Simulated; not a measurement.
# YSi2Ir2 (I4/mmm): a series of runs, part 2 of 2

Earlier steps stand in the parts before.

## (3) Projected density of states, PBEsol

Contents of input.yaml:

```yaml
crystal:
  lattice:
    - [-2.025, 2.025, 4.9525]
    - [2.025, -2.025, 4.9525]
    - [2.025, 2.025, -4.9525]
  atoms:
    - { symbol: Ir, position: [0.25, 0.75, 0.5] }
    - { symbol: Ir, position: [0.75, 0.25, 0.5] }
    - { symbol: "Y", position: [0.0, 0.0, 0.0] }
    - { symbol: Si, position: [0.625, 0.625, 0.0] }
    - { symbol: Si, position: [0.375, 0.375, 0.0] }
hamiltonian:
  xc: pbesol
  pseudopotentials: { kind: paw }
kpoints:
  mp_grid: { grid: [9, 9, 9] }
scf:
  occupations: { method: fermi_dirac, width: 0.05 }
  n_extra_bands: 12
output:
  forces: true
  stress: true
  eigenvalues: true
  dos: { projected: true, de: 0.05, nscf_kmesh: { grid: [14, 14, 14] } }
```

Potentials or basis: built-in PAW.

On the command line:

```
> dft run input.yaml --threads 2 --pin off --max-ram 5632MiB --backend cpu --events-out ev --progress --plain --runs-dir out
```

The program printed:

```text
Warning: RAYON_NUM_THREADS=2 ignored (pool sized by the plan → 2); use --threads N
scf.n_extra_bands = 12 over 27 filled bands (N_el = 53.0): the run solves 39 bands
Engine: dft, aarch64-unknown-linux-gnu
Pseudopotentials: kind: paw
Pseudopotential: Ir, paw, valence charge 17, recommended cutoff 420 eV (normal), Ir.paw
Pseudopotential: Y, paw, valence charge 11, recommended cutoff 420 eV (normal), Y.paw
Pseudopotential: Si, paw, valence charge 4, recommended cutoff 420 eV (normal), Si.paw
Functional definition: PBEsol
  exchange = pbesol_x
  correlation = pbesol_c
Crystal: 5 atoms, lattice volume = 81.233 Å³
Basis set: ecut = 420 eV, 1621 PW (Γ), exchange–correlation on 80×80×80 points (8 copies of the dense FFT grid, shifted against one another)
Bands: 39, of which v1, the nominal top of the filled ones, is band 27 counted from 1 (26 counted from 0)
Symmetry: 16 space group operations
[... 42 lines left out ...]
  E_vpaw       = -529.533747  (= ΣTr[D̂ρ^β])
  E_aug_tail   = 0.000162  (compensation charges beyond the density's cutoff)
  E_ewald      = -5130.781358
  E_core_change = 0.742464  (= ΣΔE_core)
  E_smearing   = -0.014627  (= −TS)
  E_closure    = 0.000000  (closes the sum)
  Σ components = -28641.749063   (vs F -28641.749063, Δ=0.00e0)
--- Forces (eV/Å), atoms counted from 1 ---
  atom   1  Ir    -0.00000000     0.00000000     0.00000000
  atom   2  Ir     0.00000000     0.00000000    -0.00000000
  atom   3  Y     -0.00000000     0.00000000     0.00000000
  atom   4  Si    -0.00000000     0.00000000    -0.82919960
  atom   5  Si     0.00000000     0.00000000     0.82919960
  max |Σ_I F_I| component: 3.33e-16 eV/Å
--- Stress (GPa, compression-positive) ---
       -0.009282       0.000000       0.000000
        0.000000      -0.009282      -0.000000
        0.000000      -0.000000       0.890867
  P = ⅓ Tr σ = 0.2908 GPa (2.908 kbar)
--- Band table (eV; the first three rows and the last of 75) ---
  k-point 0: bands = ["-76.0199", "-75.9985", "-33.1053", "-33.1053", "-32.8783", "-32.8783", "-32.7932", "-32.7422", "-25.9175", "-5.9895", "-5.9568", "-5.9568", "4.5156", "7.6493", "9.2878", "10.7219", "10.9981", "10.9981", "12.8983", "13.5601", "13.5601", "13.9858", "14.4237", "15.2389", "15.2490", "15.2490", "15.8264", "17.0526", "18.9951", "18.9951", "19.1567", "20.1153", "20.6676", "20.8326", "22.0600", "22.0600", "24.6005", "25.1242", "25.1242"]
  k-point 1: bands = ["-76.0187", "-75.9997", "-33.1087", "-33.0765", "-32.9087", "-32.8757", "-32.7901", "-32.7451", "-25.9162", "-5.9873", "-5.9724", "-5.9678", "4.7744", "7.7644", "9.4918", "10.6016", "11.0799", "11.1739", "12.4006", "12.9157", "13.9562", "14.0679", "14.4097", "14.7805", "14.9158", "15.1513", "15.7426", "17.2874", "17.5224", "19.4564", "19.7721", "20.5557", "20.8261", "21.4215", "22.0559", "22.9717", "23.7455", "24.3591", "24.9945"]
  k-point 2: bands = ["-76.0155", "-76.0029", "-33.1175", "-33.0033", "-32.9853", "-32.8692", "-32.7822", "-32.7524", "-25.9130", "-6.0079", "-5.9957", "-5.9819", "5.4546", "8.0416", "9.5796", "10.6435", "11.4563", "11.5420", "11.6450", "11.9403", "13.6743", "14.0753", "14.2838", "14.3894", "14.4593", "14.9259", "15.5784", "16.8921", "17.5187", "19.9909", "20.3986", "20.9284", "21.1859", "21.2038", "21.5326", "22.6681", "24.3137", "24.4431", "24.6045"]
  k-point 74: bands = ["-76.0193", "-75.9991", "-33.0990", "-33.0985", "-32.8857", "-32.8852", "-32.7922", "-32.7435", "-25.9151", "-6.0147", "-5.9687", "-5.9521", "5.6604", "6.3211", "9.6533", "10.7913", "10.9140", "11.0445", "12.1067", "12.4246", "13.0025", "13.3827", "15.1064", "15.1384", "15.5473", "16.8129", "17.1569", "18.3402", "18.7794", "19.4760", "19.6664", "20.0294", "20.1216", "21.5834", "21.7766", "22.0086", "22.2369", "22.8605", "23.3230"]
```

dos.tsv:

```text
# E-E_F[eV]	g_bin_mean(E)[states/eV]	N(E)
# format = dft-dos/2
# fermi_ev = 16.519606
# fermi_mp_grid = 14 14 14
# fermi_mp_shift = 0 0 0
# nscf_kmesh_grid = 14 14 14
# nscf_kmesh_shift = 0 0 0
# tetrahedron_fermi_ev = 16.516392
# g_bin_mean(E): the states in a bin one row spacing wide, centred on E, divided by that spacing. States that the method places at a single energy (under output.dos.method: tetrahedron, those of a tetrahedron whose four corners have one energy) are counted whole in the row whose bin holds that energy (on the edge of two bins, in the lower row). The sum of g_bin_mean over a run of rows, times the row spacing, is the number of states from half a spacing under the first of them to half a spacing over the last (a plain sum, not the trapezoid rule).
-93.039513	0.000000e0	0.000000e0
-92.989513	0.000000e0	0.000000e0
-92.939513	0.000000e0	0.000000e0
-92.889513	0.000000e0	0.000000e0
-92.839513	0.000000e0	0.000000e0
-92.789513	0.000000e0	0.000000e0
[... 2051 lines left out ...]
9.810487	0.000000e0	7.800000e1
9.860487	0.000000e0	7.800000e1
```

Wall time 40 s (2 threads of Arm Neoverse N1, shared host); peak memory 0.61 GiB.

Results:

- Free energy: -28641.7491 eV
- Pressure: 0.3 GPa
- Largest force: 0.829 eV/Å
- Band gap on the k mesh: none (metal or under the smearing width)
- Density of states at the Fermi level: 2.21 states/eV per cell

Forces in eV/Å, atoms in the order of the input:
```
Ir   0.000  0.000  0.000
Ir   0.000  0.000  0.000
Y    0.000  0.000  0.000
Si   0.000  0.000 -0.829
Si   0.000  0.000  0.829
```

Levels at points of the mesh, in eV from the Fermi level:
```tsv
k point	band 23	band 24	band 25	band 26	band 27	band 28	band 29	band 30	band 31	band 32
(0.00, 0.00, 0.00)	-2.10	-1.28	-1.27	-1.27	-0.69	0.53	2.47	2.47	2.64	3.59
```

States per cell in windows of 1 eV (zero at the Fermi level; states under -8 eV left out):
| from (eV) | total | Ir 5d | Si 3p | Y 4d | Ir 6s | Si 3s | Y 5s |
| --- | --- | --- | --- | --- | --- | --- | --- |
| -8.0 | 0.29 | 0.11 | 0.10 | 0.02 | 0.05 | 0.01 | 0.00 |
| -7.0 | 2.34 | 0.96 | 0.84 | 0.10 | 0.22 | 0.09 | 0.07 |
| -6.0 | 3.37 | 2.07 | 0.92 | 0.13 | 0.11 | 0.03 | 0.05 |
| -5.0 | 5.58 | 3.65 | 1.21 | 0.31 | 0.11 | 0.10 | 0.08 |
| -4.0 | 4.19 | 2.81 | 0.83 | 0.26 | 0.07 | 0.06 | 0.03 |
| -3.0 | 4.82 | 3.73 | 0.56 | 0.25 | 0.04 | 0.06 | 0.03 |
| -2.0 | 2.72 | 1.58 | 0.46 | 0.42 | 0.03 | 0.07 | 0.03 |
| -1.0 | 1.57 | 0.54 | 0.32 | 0.45 | 0.05 | 0.05 | 0.03 |
| 0.0 | 2.00 | 0.81 | 0.38 | 0.62 | 0.03 | 0.03 | 0.03 |
| 1.0 | 2.52 | 1.06 | 0.43 | 0.75 | 0.06 | 0.06 | 0.02 |
| 2.0 | 2.12 | 0.28 | 0.26 | 1.08 | 0.08 | 0.18 | 0.05 |
| 3.0 | 3.20 | 0.26 | 0.38 | 1.66 | 0.17 | 0.36 | 0.11 |
| 4.0 | 3.85 | 0.34 | 0.68 | 1.63 | 0.35 | 0.34 | 0.18 |
| 5.0 | 3.82 | 0.38 | 1.18 | 0.98 | 0.30 | 0.23 | 0.25 |
| 6.0 | 2.56 | 0.21 | 0.73 | 0.36 | 0.18 | 0.11 | 0.28 |
| 7.0 | 2.60 | 0.14 | 0.59 | 0.21 | 0.21 | 0.04 | 0.13 |

Caveat: the PAW data sets come from PBE, with cores solved anew for the run's functional, which leaves a small shift of forces and pressure; the density of states is complete only up to the lowest level of the last band computed.

## (4) Projected density of states, r2SCAN

Edit input.yaml of step 3 so:

```diff
@@ -12,3 +12,3 @@
 hamiltonian:
-  xc: pbesol
+  xc: r2scan
   pseudopotentials: { kind: paw }
```

On the command line:

```
> dft run input.yaml --threads 2 --pin off --max-ram 5632MiB --backend cpu --events-out ev --progress --plain --runs-dir out
```

It took 79 s on 2 threads of Arm Neoverse N1, shared host; peak memory 0.94 GiB.

It converged, with:

```yaml
Free_energy: -29041.1881 eV
Pressure: 3.0 GPa
Largest_force: 0.729 eV/Å
Band_gap_on_the_k_mesh: none (metal or under the smearing width)
Density_of_states_at_the_Fermi_level: 1.81 states/eV per cell
```

Forces in eV/Å, atoms in the order of the input:
```
Ir   0.000  0.000  0.000
Ir   0.000  0.000  0.000
Y    0.000  0.000  0.000
Si   0.000  0.000 -0.729
Si   0.000  0.000  0.729
```

Levels at points of the mesh, in eV from the Fermi level:
```tsv
k point	band 25	band 26	band 27	band 28	band 29	band 30
(0.00, 0.00, 0.00)	-1.35	-1.35	-0.67	0.64	2.53	2.53
```

States per cell in windows of 1 eV (zero at the Fermi level; states under -8 eV left out):
| from (eV) | total | Ir 5d | Si 3p | Y 4d | Ir 6s | Si 3s | Y 5s |
| --- | --- | --- | --- | --- | --- | --- | --- |
| -8.0 | 1.14 | 0.45 | 0.40 | 0.06 | 0.14 | 0.04 | 0.02 |
| -7.0 | 2.56 | 1.18 | 0.90 | 0.09 | 0.18 | 0.07 | 0.08 |
| -6.0 | 3.41 | 2.13 | 0.90 | 0.16 | 0.11 | 0.01 | 0.02 |
| -5.0 | 5.33 | 3.56 | 1.10 | 0.27 | 0.08 | 0.11 | 0.08 |
| -4.0 | 4.39 | 3.08 | 0.77 | 0.26 | 0.06 | 0.06 | 0.03 |
| -3.0 | 4.33 | 3.39 | 0.49 | 0.20 | 0.03 | 0.06 | 0.03 |
| -2.0 | 2.30 | 1.21 | 0.42 | 0.42 | 0.03 | 0.07 | 0.03 |
| -1.0 | 1.44 | 0.48 | 0.30 | 0.42 | 0.05 | 0.05 | 0.03 |
| 0.0 | 1.78 | 0.70 | 0.34 | 0.56 | 0.03 | 0.02 | 0.03 |
| 1.0 | 2.48 | 1.12 | 0.44 | 0.67 | 0.06 | 0.05 | 0.02 |
| 2.0 | 1.69 | 0.27 | 0.22 | 0.87 | 0.05 | 0.11 | 0.02 |
| 3.0 | 2.88 | 0.25 | 0.32 | 1.52 | 0.15 | 0.30 | 0.09 |
| 4.0 | 3.90 | 0.32 | 0.63 | 1.90 | 0.29 | 0.37 | 0.11 |
| 5.0 | 3.95 | 0.38 | 1.11 | 1.19 | 0.35 | 0.27 | 0.19 |
| 6.0 | 2.40 | 0.20 | 0.70 | 0.35 | 0.17 | 0.15 | 0.31 |
| 7.0 | 2.73 | 0.16 | 0.67 | 0.28 | 0.22 | 0.06 | 0.22 |

Caveat: the PAW data sets come from PBE, with cores solved anew for the run's functional, which leaves a small shift of forces and pressure; the density of states is complete only up to the lowest level of the last band computed. The run has no spin-orbit coupling, so splittings on Ir are missing.

## (5) Overview

```tsv
level	cutoff (eV)	gap on the mesh (eV)	pressure (GPa)	largest force (eV/Å)
LDA	420	none	-3.5	0.65
PBEsol	420	none	0.3	0.83
r2SCAN	500	none	3.0	0.73
```

Alike in all rows: task projected density of states; potentials or basis built-in PAW; no spin polarisation; cell as given; k mesh 9 × 9 × 9; smearing fermi-dirac 0.05 eV.

Every run on the cell as given and a fine mesh finds a metal. The pressure there spans -3.5 GPa (LDA) to 3.0 GPa (r2SCAN); a positive pressure means that this level wants a larger cell, a negative one a smaller.

Caveats: the PAW data sets come from PBE, with cores solved anew for the run's functional, which leaves a small shift of forces and pressure; the density of states is complete only up to the lowest level of the last band computed.

Total energies depend on the potentials used, so only differences within one code and one set of settings carry meaning.
